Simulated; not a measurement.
Crystal: Hf.

```
Hf
1.0
     3.19670    0.00000    0.00000
    -1.59835    2.76842    0.00000
     0.00000    0.00000    5.05780
Hf
2
Direct
  0.66667 0.33333 0.75000
  0.33333 0.66667 0.25000
```

Base run:

```yaml
Program: an electronic-structure code
Functional: revPBE
Potentials_or_basis: all-electron LAPW, scalar-relativistic
Cutoff: 213 eV
Density_cutoff: 850 eV
Basis_error_allowed: 0.001 eV/atom
k_mesh: 10 × 10 × 5
Occupations: fermi-dirac, width 0.05 eV
Spin: no spin polarisation
```

Its results: pressure 2.7 GPa.

Problem. After a change of settings the same cell gave: pressure -0.3 GPa. Which change was it?
A. functional from revPBE to PBE
B. functional from revPBE to r2SCAN
C. functional from revPBE to PBE; occupations from fermi-dirac, width 0.05 eV to gaussian, width 0.05 eV
D. functional from revPBE to LDA

Solution. B.

Not every run made on this cell is shown here.

Cost: 13 timed runs behind this (inputs of 2 atoms) took 13 to 41 s of wall time each (median 15 s), on one thread of various Arm Neoverse and Intel Xeon processors. The hosts were shared with other jobs. The program was a development build.
